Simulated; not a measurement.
## Calculated gradients around a point defect for AlP with indium replacing Al

Defect: indium replacing Al, neutral cell, 54 atoms; a supercell of AlP (zinc blende type, F-43m) built from a structure deposited in the COD, with the ions relaxed around the defect (PBE).

```yaml
crystal:
  lattice:
    - [0.00000, 8.17650, 8.17650]
    - [8.17650, 0.00000, 8.17650]
    - [8.17650, 8.17650, 0.00000]
  atoms:
    - { symbol: In, position: [0.00000, 0.00000, 0.00000] }
    - { symbol: Al, position: [0.99981, 0.99981, 0.33572] }
    - { symbol: Al, position: [0.99981, 0.99981, 0.66465] }
    - { symbol: Al, position: [0.99981, 0.33572, 0.99981] }
    - { symbol: Al, position: [0.99968, 0.33344, 0.33344] }
    - { symbol: Al, position: [0.99981, 0.33572, 0.66465] }
    - { symbol: Al, position: [0.99981, 0.66465, 0.99981] }
    - { symbol: Al, position: [0.99981, 0.66465, 0.33572] }
    - { symbol: Al, position: [0.00008, 0.66664, 0.66664] }
    - { symbol: Al, position: [0.33572, 0.99981, 0.99981] }
    - { symbol: Al, position: [0.33344, 0.99968, 0.33344] }
    - { symbol: Al, position: [0.33572, 0.99981, 0.66465] }
    - { symbol: Al, position: [0.33344, 0.33344, 0.99968] }
    - { symbol: Al, position: [0.33344, 0.33344, 0.33344] }
    - { symbol: Al, position: [0.33332, 0.33332, 0.66668] }
    - { symbol: Al, position: [0.33572, 0.66465, 0.99981] }
    - { symbol: Al, position: [0.33332, 0.66668, 0.33332] }
    - { symbol: Al, position: [0.33332, 0.66668, 0.66668] }
    - { symbol: Al, position: [0.66465, 0.99981, 0.99981] }
    - { symbol: Al, position: [0.66465, 0.99981, 0.33572] }
    - { symbol: Al, position: [0.66664, 0.00008, 0.66664] }
    - { symbol: Al, position: [0.66465, 0.33572, 0.99981] }
    - { symbol: Al, position: [0.66668, 0.33332, 0.33332] }
    - { symbol: Al, position: [0.66668, 0.33332, 0.66668] }
    - { symbol: Al, position: [0.66664, 0.66664, 0.00008] }
    - { symbol: Al, position: [0.66668, 0.66668, 0.33332] }
    - { symbol: Al, position: [0.66664, 0.66664, 0.66664] }
    - { symbol: P, position: [0.08815, 0.08815, 0.08815] }
    - { symbol: P, position: [0.08373, 0.08373, 0.41627] }
    - { symbol: P, position: [0.08815, 0.08815, 0.73555] }
    - { symbol: P, position: [0.08373, 0.41627, 0.08373] }
    - { symbol: P, position: [0.08373, 0.41627, 0.41627] }
    - { symbol: P, position: [0.08333, 0.41677, 0.74995] }
    - { symbol: P, position: [0.08815, 0.73555, 0.08815] }
    - { symbol: P, position: [0.08333, 0.74995, 0.41677] }
    - { symbol: P, position: [0.08333, 0.74995, 0.74995] }
    - { symbol: P, position: [0.41627, 0.08373, 0.08373] }
    - { symbol: P, position: [0.41627, 0.08373, 0.41627] }
    - { symbol: P, position: [0.41677, 0.08333, 0.74995] }
    - { symbol: P, position: [0.41627, 0.41627, 0.08373] }
    - { symbol: P, position: [0.41672, 0.41672, 0.41672] }
    - { symbol: P, position: [0.41672, 0.41672, 0.74985] }
    - { symbol: P, position: [0.41677, 0.74995, 0.08333] }
    - { symbol: P, position: [0.41672, 0.74985, 0.41672] }
    - { symbol: P, position: [0.41677, 0.74995, 0.74995] }
    - { symbol: P, position: [0.73555, 0.08815, 0.08815] }
    - { symbol: P, position: [0.74995, 0.08333, 0.41677] }
    - { symbol: P, position: [0.74995, 0.08333, 0.74995] }
    - { symbol: P, position: [0.74995, 0.41677, 0.08333] }
    - { symbol: P, position: [0.74985, 0.41672, 0.41672] }
    - { symbol: P, position: [0.74995, 0.41677, 0.74995] }
    - { symbol: P, position: [0.74995, 0.74995, 0.08333] }
    - { symbol: P, position: [0.74995, 0.74995, 0.41677] }
    - { symbol: P, position: [0.75000, 0.75000, 0.75000] }
```

Sites (sets of like atoms) are named by element and the number of their first atom in this list.

The defect sits at fractional position (0.0000, 0.0000, 0.0000).

Method: Kohn–Sham DFT, PBE, plane waves and PAW, scalar-relativistic, 420 eV cutoff, Γ-centred 2×2×2 k-points, Fermi–Dirac smearing 0.01 eV.

C_Q = eQV_zz/h, which is 24.18 MHz for Q = 1 b and V_zz = 10²¹ V/m²; η = (V_xx − V_yy)/V_zz.

Moments used: Q(115In) = 772.0 mb; Q(27Al) = 146.6 mb. A dash for C_Q marks nuclei without such a moment.

Problem. What gradients do the nuclei at and around the defect feel?

Solution. The run is not spin-polarised.

```csv
site,atoms alike,distance (Å),to the next image (Å),V_zz (10²¹ V/m²),η,C_Q (MHz)
In,1,0.00,11.56,0.00,–,0
P28,4,2.50,9.63,1.71,0.00,–
Al2,12,3.88,7.68,-0.24,0.68,-0.846
P33,12,4.52,8.06,-0.013,0.93,–
Al15,6,5.45,8.62,-0.007,0.13,-0.024
P29,6,5.94,5.94,-0.67,0.04,–
Al5,4,6.68,6.68,-0.016,0.00,-0.056
P41,4,7.08,7.08,-0.015,0.00,–
```

The nearest sites are listed, then the nearest (where missing) and the farthest of each element: 8 of 10 sites, with |V_zz| up to 0.016 on the others.

In the pure host every site is cubic and has no gradient, so all of these come from the defect and its images; values under about 0.05 can also be noise of the relaxation.

The impurity has 4 P at 2.50 Å.

The defect repeats with the cell of 54 atoms, so it feels its images. P29, Al5 and P41 lie about as near to a second image as to the first, so V_zz and η there (zeros too) aren't those beside a lone defect. The relaxation keeps the site symmetry -43m of the start, so the impurity can't leave its site; a start off the site could end lower. Without spin–orbit coupling (the program notes it for In) the gradients can shift by some per cent, and by up to a factor of two, as the program warns.

The relaxation (3 steps) took 1.8 min of wall time (1.8 min of CPU time) and 1.7 GiB at its peak, on 1 thread of Arm Neoverse V2 (aarch64; 8 cores open to the job, memory cap 3.0 GiB, no GPU), a shared host with a load of 0.5 a core.
